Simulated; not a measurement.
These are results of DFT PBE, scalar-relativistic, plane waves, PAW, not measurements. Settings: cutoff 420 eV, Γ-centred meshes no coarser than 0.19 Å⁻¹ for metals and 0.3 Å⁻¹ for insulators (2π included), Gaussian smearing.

Temperature and zero-point effects are left out. The comparison covers the computed candidates alone. For metals, differences of a few meV/atom aren't resolved. Spin–orbit coupling is left out. No run is spin-polarised.

4 distinct structures were compared, and only named types are asked about.

Task: Which is lower for RbTe, the caesium chloride or the CuPt (L1_1) structure, and by how much?

Result: The caesium chloride structure, by 64 meV/atom. It takes 41.5 Å³/atom against 42.1.

Timing: 7 of the runs behind this (PBE cell relaxation) needed 57 s to 12 min of wall time each (median 2.8 min), on 1 to 4 threads of various Arm Neoverse and Intel Xeon processors (where recorded). Some shared hosts; development build.
